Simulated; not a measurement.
A relaxation computed with an electronic-structure code, from input to last step.

```yaml
crystal:
  lattice:
    - [3.3270208104, 3.3270208104, 0.0]
    - [-3.3270208104, 3.3270208104, 0.0]
    - [0.0, 0.0, 6.6540416207]
  atoms:
    - { symbol: Sr, position: [0.5, 0.5, 0.5] }
    - { symbol: Sr, position: [0.0, 0.0, 0.0] }
    - { symbol: Br, position: [0.5, 0.0, 0.25] }
    - { symbol: F, position: [0.0, 0.5, 0.75] }
    - { symbol: F, position: [0.5, 0.0, 0.75] }
    - { symbol: Br, position: [0.0, 0.5, 0.25] }
basis:
  ecutwfc: 420
kpoints:
  mp_grid: { grid: [6, 6, 4] }
hamiltonian:
  xc: pbe
scf:
  occupations: { method: gaussian, width: 0.02 }
output:
  forces: true
  stress: true
  eigenvalues: true
relax:
  adjacent_minimum: "off"
  f_tol: 0.015
  max_steps: 60
  cell: { stress_tol: 0.15 }
```

```bash
dft run input.yaml --threads 1 --pin off --max-ram 2560MiB --backend cpu --events-out ev --progress --plain --runs-dir out
```

Theory: DFT PBE, scalar-relativistic, plane waves, PAW.

Of 6 frames 6 are shown, positions in Å and forces in eV/Å; the SCF threshold varies from step to step. Steps run on the plane waves of an earlier cell, with a Pulay correction in the pressure. The basis is chosen afresh for the last frame, the zero of the energies, and at times for earlier ones too; energy and pressure step there, also at an unchanged geometry.

```xyz
6
Lattice="3.3270 3.3270 0.0000 -3.3270 3.3270 0.0000 0.0000 0.0000 6.6540" Properties=species:S:1:pos:R:3:forces:R:3 pbc="T T T" step=1 free_energy_over_end_meV_per_atom=203.72 pressure_GPa=4.45
Sr    0.0000    3.3270    3.3270    0.0000    0.0000    3.1963
Sr    0.0000    0.0000    0.0000    0.0000    0.0000   -3.1963
Br    1.6635    1.6635    1.6635    0.0000    0.0000    0.0000
F    -1.6635    1.6635    4.9905    0.0000    0.0000    0.0000
F     1.6635    1.6635    4.9905    0.0000    0.0000    0.0000
Br   -1.6635    1.6635    1.6635    0.0000    0.0000    0.0000
6
Lattice="3.3604 3.3604 0.0000 -3.3604 3.3604 0.0000 0.0000 0.0000 6.6715" Properties=species:S:1:pos:R:3:forces:R:3 pbc="T T T" step=2 free_energy_over_end_meV_per_atom=44.12 pressure_GPa=0.94
Sr    0.0000    3.3604    3.5349    0.0000    0.0000    1.3777
Sr    0.0000    0.0000   -0.1992    0.0000    0.0000   -1.3777
Br    1.6802    1.6802    1.6679    0.0000    0.0000    0.0000
F    -1.6802    1.6802    5.0036    0.0000    0.0000    0.0000
F     1.6802    1.6802    5.0036    0.0000    0.0000    0.0000
Br   -1.6802    1.6802    1.6679    0.0000    0.0000    0.0000
6
Lattice="3.3405 3.3405 0.0000 -3.3405 3.3405 0.0000 0.0000 0.0000 6.6746" Properties=species:S:1:pos:R:3:forces:R:3 pbc="T T T" step=3 free_energy_over_end_meV_per_atom=3.59 pressure_GPa=0.37
Sr    0.0000    3.3405    3.7073    0.0000    0.0000    0.1069
Sr    0.0000    0.0000   -0.3700    0.0000    0.0000   -0.1069
Br    1.6702    1.6702    1.6686    0.0000    0.0000    0.0000
F    -1.6702    1.6702    5.0059    0.0000    0.0000    0.0000
F     1.6702    1.6702    5.0059    0.0000    0.0000    0.0000
Br   -1.6702    1.6702    1.6686    0.0000    0.0000    0.0000
6
Lattice="3.3706 3.3706 0.0000 -3.3706 3.3706 0.0000 0.0000 0.0000 6.5557" Properties=species:S:1:pos:R:3:forces:R:3 pbc="T T T" step=4 free_energy_over_end_meV_per_atom=0.59 pressure_GPa=0.21
Sr    0.0000    3.3706    3.6574    0.0000    0.0000    0.0605
Sr    0.0000    0.0000   -0.3796    0.0000    0.0000   -0.0605
Br    1.6853    1.6853    1.6389    0.0000    0.0000    0.0000
F    -1.6853    1.6853    4.9168    0.0000    0.0000    0.0000
F     1.6853    1.6853    4.9168    0.0000    0.0000    0.0000
Br   -1.6853    1.6853    1.6389    0.0000    0.0000    0.0000
6
Lattice="3.3766 3.3766 0.0000 -3.3766 3.3766 0.0000 0.0000 0.0000 6.5476" Properties=species:S:1:pos:R:3:forces:R:3 pbc="T T T" step=5 free_energy_over_end_meV_per_atom=0.49 pressure_GPa=0.07
Sr    0.0000    3.3766    3.6612    0.0000    0.0000    0.0068
Sr    0.0000    0.0000   -0.3874    0.0000    0.0000   -0.0068
Br    1.6883    1.6883    1.6369    0.0000    0.0000    0.0000
F    -1.6883    1.6883    4.9107    0.0000    0.0000    0.0000
F     1.6883    1.6883    4.9107    0.0000    0.0000    0.0000
Br   -1.6883    1.6883    1.6369    0.0000    0.0000    0.0000
6
Lattice="3.3766 3.3766 0.0000 -3.3766 3.3766 0.0000 0.0000 0.0000 6.5476" Properties=species:S:1:pos:R:3:forces:R:3 pbc="T T T" step=6 free_energy_over_end_meV_per_atom=0.00 pressure_GPa=0.11
Sr    0.0000    3.3766    3.6612    0.0000    0.0000    0.0066
Sr    0.0000    0.0000   -0.3874    0.0000    0.0000   -0.0066
Br    1.6883    1.6883    1.6369    0.0000    0.0000    0.0000
F    -1.6883    1.6883    4.9107    0.0000    0.0000    0.0000
F     1.6883    1.6883    4.9107    0.0000    0.0000    0.0000
Br   -1.6883    1.6883    1.6369    0.0000    0.0000    0.0000
```

It took 25 s on 1 thread of Intel(R) Xeon(R) 6975P-C (Granite Rapids), on a shared host, peak memory 0.46 GiB.